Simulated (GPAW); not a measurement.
ScS:

```
Sc S
1.0
     0.00000    2.58300    2.58300
     2.58300    0.00000    2.58300
     2.58300    2.58300    0.00000
Sc S
1 1
Direct
  0.50000 0.50000 0.50000
  0.00000 0.00000 0.00000
```

Program: GPAW 26.7.0. Alike in all runs: task band structure; no spin polarisation; cell as given; k mesh 7 × 7 × 7; cutoff (eV) 600; smearing fermi-dirac 0.05 eV.

**Question.** Order these runs on this cell by their pressure, lowest first.
A. level LDA; potentials or basis the program's PAW data sets (release 1.2.1) made for this functional, pw; band points 100
B. level SCAN; potentials or basis GPAW PAW data sets (gpaw-data 1.2.1), pw; band points 60
C. level RPBE; potentials or basis the program's PAW data sets (release 1.2.1) made for this functional, pw; band points 80

**Answer.** A (-4.4 GPa), B (2.7 GPa), C (5.8 GPa).

Caveats: the PAW data sets were made with another functional, which shifts forces and pressure a little (some runs).

Wall times with 2 atoms in the input: RPBE band structure, 33 s; LDA band structure, 38 s; SCAN band structure, 84 s. They ran on one thread of AMD EPYC 7R43 (Zen 3). Each time covers all that its run computed. The hosts were shared with other jobs.
